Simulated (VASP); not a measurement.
Write the native input for VASP 6.6.1 that does the following.

```
Task                   : single point
Functional             : LDA
Potentials or basis    : VASP PAW LDA potentials, release 64 (Zr_sv, O)
Cutoff                 : 520 eV
k mesh                 : 4 × 8 × 4
Occupations            : gaussian, width 0.05 eV
Spin                   : no spin polarisation
Dipole correction      : no
Further INCAR settings : ALGO = Fast; EDIFF = 1e-06; NBANDS = 60
```

The structure of ZrO2 lies in POSCAR:

```
ZrO2
1.0
    5.5179441257      0.0000000000      0.0000000000
    0.0000000000      3.2832394784      0.0000000000
    0.0000000000      0.0000000000      6.4235046201
Zr O
4 8
Direct
    0.7543755766      0.2500000000      0.1131268323
    0.2456244234      0.7500000000      0.8868731677
    0.2543755766      0.2500000000      0.3868731677
    0.7456244234      0.7500000000      0.6131268323
    0.9743363865      0.7500000000      0.3377933686
    0.0256636135      0.2500000000      0.6622066314
    0.4743363865      0.7500000000      0.1622066314
    0.5256636135      0.2500000000      0.8377933686
    0.8594699110      0.7500000000      0.9266332374
    0.1405300890      0.2500000000      0.0733667626
    0.3594699110      0.7500000000      0.5733667626
    0.6405300890      0.2500000000      0.4266332374
```

Measurements of this composition are mostly on another form, of space group No. 14.

The input as run:

INCAR

```
SYSTEM = ZrO2
PREC = Accurate
ENCUT = 520
EDIFF = 1E-6
ISMEAR = 0
SIGMA = 0.05
LREAL = .False.
LASPH = .True.
NELM = 100
ALGO = Fast
ISIF = 2
LWAVE = .False.
LCHARG = .True.
LELF = .True.
LVHAR = .True.
NBANDS = 60
```

KPOINTS

```
regular mesh
0
Gamma
  4 8 4
  0 0 0
```

Potentials or basis: VASP PAW LDA potentials, release 64 (Zr_sv, O).

The run is started by

```bash
$ cat potpaw_LDA.64/Zr_sv/POTCAR potpaw_LDA.64/O/POTCAR > POTCAR
$ mpirun -np 1 vasp_std > vasp.out
```

It gave:

```
Pressure               : 1.0 GPa
Largest force          : 0.026 eV/Å
Band gap on the k mesh : 2.78 eV, direct
```

Run time: 6.7 min on 1 thread of AMD EPYC 9R45 (Zen 5), with other jobs on the host, peak memory 0.29 GiB.
